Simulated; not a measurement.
Input of a run:

Contents of input.yaml:

```yaml
crystal:
  lattice:
    - [-2.23165, 2.23165, 5.03125]
    - [2.23165, -2.23165, 5.03125]
    - [2.23165, 2.23165, -5.03125]
  atoms:
    - { symbol: Pt, position: [0.64751, 0.64751, 0.0] }
    - { symbol: Eu, position: [0.0, 0.0, 0.0], spin: 7.0 }
    - { symbol: Ge, position: [0.25688, 0.75688, 0.5] }
    - { symbol: Ge, position: [0.75688, 0.25688, 0.5] }
    - { symbol: Ge, position: [0.4045, 0.4045, 0.0] }
hamiltonian:
  xc: blyp
  pseudopotentials: { kind: paw }
magnetization:
  spin_polarized: true
kpoints:
  mp_grid: { grid: [8, 8, 8] }
scf:
  occupations: { method: fermi_dirac, width: 0.05 }
output:
  forces: true
  stress: true
relax:
  f_tol: 0.01
  max_steps: 40
  cell: { stress_tol: 0.05 }
```

Potentials or basis: built-in PAW.

Launch:

```bash
$ dft run input.yaml --threads 2 --pin off --max-ram 5632MiB --backend cpu --events-out ev --progress --plain --runs-dir out
```

(1) What does it give for the relaxed volume?

(2) Estimate the absolute moment.

Results:

(1) 22.11 Å³/atom.

(2) 6.99 μB per cell.

Caveat: the volume moved by +10 % from the deposited cell, more than functionals usually miss; without U or exact exchange the f levels are misplaced, which can close gaps and shift moments and volumes; the PAW data sets come from PBE, with cores solved anew for the run's functional, which leaves a small shift of forces and pressure.

Time and hardware: the BLYP cell relaxation behind this (5 atoms in its input) took 3 min of wall time on 2 threads of Intel Xeon Platinum 8488C (Sapphire Rapids), with a peak memory of 0.85 GiB. The host was shared, and the program was a development build.
